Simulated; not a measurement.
**K2ThMo3O12: which input changes reach the field gradients?**

Cell: a refined structure from the COD.

Space group C2/c (No. 15); a = 17.6490, b = 12.1430, c = 5.3688 Å, β = 105.76°.

| site | Wyckoff | site symmetry | x | y | z |
| --- | --- | --- | --- | --- | --- |
| K | 8f | 1 | 0.6663 | 0.8776 | 0.9228 |
| Th | 4e | 2 | 0.5000 | 0.3738 | 0.2500 |
| Mo7 | 4e | 2 | 0.5000 | 0.1451 | 0.7500 |
| Mo9 | 8f | 1 | 0.8435 | 0.8891 | 0.6019 |
| O13 | 8f | 1 | 0.9261 | 0.9611 | 0.8486 |
| O17 | 8f | 1 | 0.4259 | 0.0626 | 0.5680 |
| O21 | 8f | 1 | 0.7752 | 0.9720 | 0.3935 |
| O25 | 8f | 1 | 0.7938 | 0.8008 | 0.7505 |
| O29 | 8f | 1 | 0.4576 | 0.2290 | 0.9595 |
| O33 | 8f | 1 | 0.6095 | 0.6879 | 0.6013 |

One atom of each set is listed; the run and its k-mesh use a cell of 36 atoms with edges of 10.71, 10.71, 5.37 Å.

Reference run. Level of theory: DFT, PBE, plane waves and PAW, scalar-relativistic, 420 eV cutoff, Γ-centred 2×2×4 k-points, Fermi–Dirac smearing 0.02 eV.

It gives V_zz (10²¹ V/m²) Th -18.92 (η 0.90), Mo9 5.70 (η 0.74), O13 3.61 (η 0.23), among others. Each of these runs changes the input as listed (caps on SCF iterations aside):

A. hamiltonian.hubbard: not typed → {sites: [{species: Mo, l: d, u_eff: 2.0}], double_counting: fll}
B. scf.convergence.dr2_threshold: not typed → 1e-09; scf.n_extra_bands: not typed → 32; kpoints.mp_grid.shift: not typed → [0.5, 0.5, 0.5]

Task: How does each run end, and how far do the gradients move?

Result: 

```tsv
run	Th V_zz (η)	Mo9 V_zz (η)	O13 V_zz (η)	largest change of a gradient tensor, all atoms	note
A	-19.00 (0.90)	5.91 (0.68)	3.58 (0.25)	0.35	converged
B	-18.92 (0.90)	5.70 (0.74)	3.61 (0.23)	0.00	converged
```

Run A moves them most, on Mo9 (V_zz from 5.70 to 5.91); against its own size the tensor moves most on Mo7 among sites above 0.3 (by 0.27, V_zz from -2.75 to -2.77).

On the reference run: The largest force is 0.6 eV/Å, so the atoms aren't at the calculated equilibrium and relaxing them would move these values. Spin–orbit coupling is left out, which shifts gradients on Th by tens of per cent.

Time and hardware: 3 timed runs behind this (inputs of 36 atoms) needed 61 s to 1.8 min of wall time each, on one thread of Intel Xeon 6975P-C (Granite Rapids). Launch command: `dft run input.yaml --threads 1 --pin off --max-ram 3072MiB --backend cpu --events-out ev --progress --plain --runs-dir out`. The hosts were shared with other jobs. The program was a development build.
